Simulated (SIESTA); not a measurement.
The system is RuN.

```
Ru N
1.0
     0.00000    2.28214    2.28214
     2.28214    0.00000    2.28214
     2.28214    2.28214    0.00000
Ru N
1 1
Direct
  0.00000 0.00000 0.00000
  0.25000 0.25000 0.25000
```

The cell comes from a database or a generator and needn't be the stable form of this composition.

| Item | Value |
| --- | --- |
| Program | SIESTA 5.4.2 |
| Task | single point |
| Functional | PBE |
| Potentials or basis | PseudoDojo 0.4 standard (PBE files) |
| Basis | DZP (energy shift 0.002 Ry) |
| Grid cutoff | 800 Ry |
| Energy shift | 0.002 Ry |
| k mesh | 10 × 10 × 10 |
| Occupations | fermi-dirac, width 0.05 eV |
| Spin | no spin polarisation |

On this cell: pressure 1.3 GPa; largest force zero by symmetry; band gap on the k mesh none (metal or under the smearing width).

The same run follows on a disturbed copy (atoms moved at random, drawn with an rms of 0.05 Å):

```
Ru N
1.0
     0.00000    2.28214    2.28214
     2.28214    0.00000    2.28214
     2.28214    2.28214    0.00000
Ru N
1 1
Direct
  0.98410 0.00431 0.01264
  0.24401 0.26279 0.24652
```

Question: What does the disturbed cell give?

Answer: The energy (extrapolated to zero smearing) moves by +7.5 meV/atom; pressure 1.6 GPa; largest force 0.628 eV/Å; band gap on the k mesh none (metal or under the smearing width).

Forces on the atoms (eV/Å):
```
Ru  -0.212 -0.162  0.568
N    0.212  0.163 -0.568
```

Stress tensor (GPa, compression positive):
```
 1.69 -3.66  1.02
-3.66  1.72  1.35
 1.02  1.35  1.41
```

Caveats: semicore shells carry a single zeta, which can move pressures by several GPa and volumes by a few percent; the basis of atomic orbitals isn't converged, which shifts pressures, moduli and gaps.

Of two timed runs behind this (PBE single point; inputs of 2 atoms), the shorter took 63 s of wall time and the longer 65 s, on one thread of Arm Neoverse V1. Launch command of the longer: `siesta < RuN.fdf > RuN.out 2>&1`. The hosts were shared with other jobs, which can slow a run.
